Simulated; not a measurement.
# SnIr: stress in a strained cell, part 2 of 2

SnIr is deformed so: zz strain of +1 %. What stress and forces result, by LAPW, PAW and all-electron datasets made for the crystal?

DFT PBEsol; a database cell (COD). «Crystal datasets» are all-electron PAW datasets made for this crystal.

**5. Datasets made for this crystal**

input.yaml

```yaml
crystal:
  lattice:
    - [3.9799995206, 0.0, 0.0]
    - [-1.9899997603, 3.4467806919, 0.0]
    - [0.0, 0.0, 5.6863]
  atoms:
    - { symbol: Sn, position: [0.3333333333, 0.6666666667, 0.25] }
    - { symbol: Sn, position: [0.6666666667, 0.3333333333, 0.75] }
    - { symbol: Ir, position: [0.0, 0.0, 0.0] }
    - { symbol: Ir, position: [0.0, 0.0, 0.5] }
kpoints:
  mp_grid: { grid: [11, 11, 7] }
scf:
  occupations: { method: fermi_dirac, width: 0.05 }
hamiltonian:
  xc: pbesol
  pseudopotentials: { kind: all_electron, datasets: crystal }
output:
  forces: true
  stress: true
  eigenvalues: true
  efg: { contact_densities: true }
```

Started as:

```
> dft run input.yaml --threads 1 --pin off --max-ram 4096MiB --backend cpu --events-out ev --progress --plain --runs-dir out
```

The program printed:

```text
hamiltonian.pseudopotentials.datasets: crystal makes datasets for this crystal and solves the spheres of its atoms anew in each pass: cutoff 280.0 eV, the density's 1120.0 eV; for an error of 0.50 meV an atom under PBE, 2.0 meV for the cell; an energy difference from a run of another recipe may be off by several times the error for the cell, under r2SCAN by more, where some 0.1 meV an atom stays at smaller errors; Sn in spheres of 1.349 Å, 22 of its electrons in bands; Ir in spheres of 1.344 Å, 17 of its electrons in bands
Sn, Ir: output.efg is read without spin–orbit coupling, which moves field gradients at and beside such atoms by some per cent and up to a factor of two; PAW files take it under magnetization.noncollinear and magnetization.spin_orbit
Engine: dft
Pseudopotentials: kind: all_electron
Pseudopotential: Sn, paw, valence charge 22, recommended cutoff 280 eV (normal), Koelling and Harmon's equation, gaussian nucleus
Pseudopotential: Ir, paw, valence charge 17, recommended cutoff 280 eV (normal), Koelling and Harmon's equation, gaussian nucleus
Functional definition: PBEsol
  exchange = pbesol_x
  correlation = pbesol_c
Crystal: 4 atoms, lattice volume = 78.006 Å³
Basis set: ecut = 280 eV, 831 PW (Γ), exchange–correlation on 48×48×64 points (8 copies of the dense FFT grid, shifted against one another)
Bands: 47, of which v1, the nominal top of the filled ones, is band 39 counted from 1 (38 counted from 0)
Symmetry: 24 space group operations
Space group: P63/mmc (ITA 194), of the structure as read, at distance tolerance 4.3e-5 Å
k-points: 64 of 847
Non-local potential: Sn, projectors of the file, l = 0: 2, l = 1: 3, l = 2: 2
Non-local potential: Ir, projectors of the file, l = 0: 2, l = 1: 2, l = 2: 2
PAW form: soft (Blöchl's): semilocal exchange-correlation on the pseudo side does not see the compensation charge
PAW one-centre angular grid: Sn, 590 points (default); XC on its mesh's 1857 points in the sphere
PAW one-centre angular grid: Ir, 590 points (default); XC on its mesh's 1809 points in the sphere
Initial density: superposition of atomic densities (neutral atoms: chi_scale 0, normalization atom)
Initial wavefunctions: pseudopotential atomic-orbital guess
Functional: x = pbesol(κ = 0.804, μ = 0.12345679012345678), c = pbesol(β = 0.046)
iter 1 solved again at ethr=3.72e-3 eV; its pass at ethr=1.00e-1 eV (dr2=2.90e0 eV) is discarded
SCF iter   1: F=—  HF=-1305810.935036 eV  |F-HF|=—  |Δ(HF+E_count)|=         —  Δρ=6.35e-2  dr2=3.03e0  ethr=3.72e-3  ⟨swp⟩=3.0  Hψ=14465  notcnv=0
preconditioner: auto → Kerker (q_TF=auto, 2.728 Å⁻¹)  [metal: Δε(μ)=0.035 eV  Ē_g=15.636 eV  σ=0.050 eV  W_gap=0.17  n_scr=22 (ndim 8)  ℏωp=28.5 eV  f_vac=0.000  D(μ)=1.59/eV (n_scr^D=8)]
SCF iter   2: F=—  HF=-1305810.521968 eV  |F-HF|=—  |Δ(HF+E_count)|=   4.13e-1  Δρ=3.34e-2  dr2=7.97e-1  ethr=3.72e-3  ⟨swp⟩=2.0  Hψ=6018  notcnv=0
SCF iter   3: F=—  HF=-1305810.304621 eV  |F-HF|=—  |Δ(HF+E_count)|=   2.17e-1  Δρ=1.04e-2  dr2=1.49e-1  ethr=1.02e-3  ⟨swp⟩=3.2  Hψ=7045  notcnv=0  defer=4
SCF iter   4: F=—  HF=-1305810.320664 eV  |F-HF|=—  |Δ(HF+E_count)|=   1.60e-2  Δρ=4.69e-3  dr2=3.62e-2  ethr=1.92e-4  ⟨swp⟩=2.4  Hψ=6953  notcnv=0  defer=3
SCF iter   5: F=—  HF=-1305810.318336 eV  |F-HF|=—  |Δ(HF+E_count)|=   2.33e-3  Δρ=4.64e-3  dr2=1.92e-2  ethr=4.64e-5  ⟨swp⟩=3.0  Hψ=6842  notcnv=0  defer=2
SCF iter   6: F=—  HF=-1305810.316626 eV  |F-HF|=—  |Δ(HF+E_count)|=   1.71e-3  Δρ=1.60e-3  dr2=3.49e-3  ethr=2.47e-5  ⟨swp⟩=3.0  Hψ=6745  notcnv=0  defer=1
iter 7 solved again at ethr=1.24e-7 eV; its pass at ethr=4.48e-6 eV (dr2=9.66e-5 eV) is discarded
SCF iter   7: F=—  HF=-1305810.316049 eV  |F-HF|=—  |Δ(HF+E_count)|=   5.77e-4  Δρ=2.94e-4  dr2=9.53e-5  ethr=1.24e-7  ⟨swp⟩=3.0  Hψ=12380  notcnv=0
SCF iter   8: F=—  HF=-1305810.316049 eV  |F-HF|=—  |Δ(HF+E_count)|=   2.52e-7  Δρ=2.54e-4  dr2=5.22e-5  ethr=1.22e-7  ⟨swp⟩=3.0  Hψ=6300  notcnv=0
SCF iter   9: F=—  HF=-1305810.316049 eV  |F-HF|=—  |Δ(HF+E_count)|=   2.62e-7  Δρ=1.18e-4  dr2=1.27e-5  ethr=6.69e-8  ⟨swp⟩=2.1  Hψ=5531  notcnv=0
SCF iter  10: F=—  HF=-1305810.316046 eV  |F-HF|=—  |Δ(HF+E_count)|=   3.15e-6  Δρ=2.60e-5  dr2=9.28e-7  ethr=1.62e-8  ⟨swp⟩=3.0  Hψ=6498  notcnv=0
SCF iter  11: F=-1305810.316046 eV  HF=-1305810.316046 eV  |F-HF|=2.56e-9  |Δ(HF+E_count)|=   1.92e-7  Δρ=7.30e-6  dr2=6.90e-8  ethr=1.19e-9  ⟨swp⟩=3.0  Hψ=5791  notcnv=0
SCF 1 converged in 11 iterations: F = -1305810.316045 eV  dr2 = 6.90e-8
  Residual-converged pass: ⟨swp⟩=3.4  Hψ=7650  notcnv=0  max |occ|·‖R‖ = 6.7e-6 eV (tolerance 6.7e-6 eV)  dr2=6.80e-8  dr2_onsite=3.29e-9  max |Δocc| = 1.8e-10
SCF converged after 11 iterations
Free energy (F): -1305810.316045 eV
Harris-Foulkes:  -1305810.316045 eV  (|F-HF|=2.56e-9)
Internal energy: -1305810.302674 eV  (E = F + TS)
E sigma→0 (E₀):  -1305810.309360 eV
Entropy (-TS):   -0.013371 eV (-3.343 meV/atom)
Past the cutoff: the bands carry plane waves up to 1.75 times it, of which those up to 1.5 times it add -0.000342 eV an atom, each by itself; the spheres take 0.000390 eV an atom off the energy for waves past 1.75 times it
By the cutoff:   a pressure is off by up to 0.008 GPa (1.2 times the spheres' own share and the shells' term, over an atom's volume, and 0.004 GPa: a bound that held against runs at twice the plane waves)
Past the cutoffs: a stress includes -0.0005 GPa for waves and charges beyond them, in addition to the slope of what the spheres take
In the spheres:  the bands' charges fall short by 5.9e-7 e at most (sound up to 1e-3)
Fermi energy:    20.391992 eV
--- Per-component energies (eV) ---
  The terms above E_closure are by the made datasets' own strengths, without shells solved beside the bands.
--- Forces (eV/Å), atoms counted from 1 ---
  atom   1  Sn     0.00000000    -0.00000000     0.00000000
  atom   2  Sn     0.00000000     0.00000000     0.00000000
  atom   3  Ir    -0.00000000    -0.00000000     0.00000000
  atom   4  Ir     0.00000000    -0.00000000     0.00000000
  max |Σ_I F_I| component: 2.31e-18 eV/Å
--- Stress (GPa, compression-positive) ---
       -1.971719      -0.000000       0.000000
        0.000000      -1.971719       0.000000
        0.000000       0.000000      -4.969825
  P = ⅓ Tr σ = -2.9711 GPa (-29.711 kbar)
--- PAW observables at the nuclei: V_zz in 10²¹ V/m², potentials from the cell's mean, atoms counted from 1 ---
  atom   1  Sn V_zz =    +5.872575   η = 0.0000   by run symmetry: allowed
            electrostatic potential = -8179.627161 V   contact ρ = 1234453.072024 e/Å³
  atom   2  Sn V_zz =    +5.872575   η = 0.0000   by run symmetry: allowed
            electrostatic potential = -8179.627161 V   contact ρ = 1234453.072024 e/Å³
  atom   3  Ir V_zz =   -26.391161   η = 0.0000   by run symmetry: allowed
            electrostatic potential = -15785.189785 V   contact ρ = 11145693.974105 e/Å³
  atom   4  Ir V_zz =   -26.391161   η = 0.0000   by run symmetry: allowed
            electrostatic potential = -15785.189785 V   contact ρ = 11145693.974105 e/Å³
--- Band table (eV; the first three rows and the last of 64) ---
  k-point 0: bands = ["-108.3840", "-108.3840", "-71.0144", "-71.0027", "-64.2430", "-64.2424", "-64.2141", "-64.2141", "-64.2139", "-64.2139", "-28.1263", "-27.8878", "-27.8878", "-27.8618", "-27.8618", "-27.8591", "-0.6610", "-0.6610", "-0.6018", "-0.6018", "-0.5838", "-0.5829", "-0.5749", "-0.5749", "-0.5632", "-0.5632", "9.3869", "13.9719", "14.5261", "16.2523", "16.2523", "16.2746", "17.7193", "17.7193", "18.4996", "18.4996", "19.8596", "19.8596", "22.8759", "23.2598", "23.2598", "25.2761"]
  k-point 1: bands = ["-108.3840", "-108.3840", "-71.0138", "-71.0033", "-64.2429", "-64.2424", "-64.2141", "-64.2141", "-64.2139", "-64.2139", "-28.1132", "-27.8865", "-27.8865", "-27.8725", "-27.8631", "-27.8631", "-0.6566", "-0.6566", "-0.6012", "-0.6012", "-0.5836", "-0.5828", "-0.5759", "-0.5759", "-0.5674", "-0.5674", "9.4988", "13.0439", "15.5033", "16.3396", "16.3396", "16.3968", "17.7864", "17.7864", "18.3618", "18.3618", "19.6359", "19.6359", "22.4825", "23.6026", "23.6026", "24.8073"]
  k-point 2: bands = ["-108.3840", "-108.3840", "-71.0122", "-71.0049", "-64.2429", "-64.2425", "-64.2141", "-64.2141", "-64.2140", "-64.2140", "-28.0767", "-27.9101", "-27.8829", "-27.8829", "-27.8667", "-27.8667", "-0.6441", "-0.6441", "-0.6006", "-0.6006", "-0.5832", "-0.5826", "-0.5787", "-0.5787", "-0.5780", "-0.5780", "9.8303", "12.0019", "16.5946", "16.5946", "16.5967", "16.7293", "17.9826", "17.9826", "17.9875", "17.9875", "19.1725", "19.1725", "21.8112", "23.5937", "24.4040", "24.4040"]
  k-point 63: bands = ["-108.3840", "-108.3840", "-71.0098", "-71.0071", "-64.2427", "-64.2427", "-64.2141", "-64.2141", "-64.2140", "-64.2140", "-28.0225", "-27.9634", "-27.8829", "-27.8816", "-27.8767", "-27.8757", "-0.6344", "-0.6296", "-0.6277", "-0.6058", "-0.5770", "-0.5721", "-0.5659", "-0.5630", "-0.5443", "-0.5438", "12.8072", "12.8258", "15.4708", "15.8553", "16.1485", "16.7037", "17.4197", "17.4282", "18.3642", "18.6007", "18.6709", "18.8726", "20.1638", "20.4698", "20.8606", "21.3273"]
```

Wall time 27 s (1 thread of Intel Xeon 6975P-C (Granite Rapids), shared host); peak memory 1.1 GiB.

In short: pressure -2.97 GPa; no gap; Vzz Sn1 5.87 (η = 0.00), Ir3 -26.39 (η = 0.00) (10²¹ V/m²).

**6. Side by side**

Stress (GPa, compression positive):

| method | xx | yy | zz | yz | xz | xy |
| --- | --- | --- | --- | --- | --- | --- |
| LAPW | -1.97 | -1.97 | -4.97 | 0.00 | 0.00 | 0.00 |
| PAW | -1.93 | -1.93 | -4.94 | 0.00 | 0.00 | 0.00 |
| crystal datasets | -1.97 | -1.97 | -4.97 | 0.00 | 0.00 | 0.00 |

```
          method  pressure (GPa)  Vzz Sn1 (10²¹ V/m²)  Vzz Ir3 (10²¹ V/m²)  SCF cycles, by the record's count
            LAPW           -2.97                    –                    –                                  8
             PAW           -2.93                 5.81               -27.07                                  6
crystal datasets           -2.97                 5.87               -26.39                                 11
```

**7. Summary of results**

What follows sums up all 2 parts.

| quantity | value |
| --- | --- |
| pressure | LAPW -2.97, PAW -2.93, crystal datasets -2.97 GPa |
| largest shear or deviatoric stress (LAPW) | 2.00 GPa |

What this shows: The largest part of the stress beyond the pressure is 2.00 GPa in size, in the zz component; the atoms are carried along and not relaxed. No run of the undeformed cell stands beside it, so pressure and stress hold what the given cell had before the change, as far as its symmetry allows. PAW: stress within 0.05 GPa of LAPW. Crystal datasets: stress within 0.01 GPa of LAPW. Spin-orbit coupling is left out, though the cell holds Ir; in elements this heavy it can shift bands and gaps by tenths of an eV.
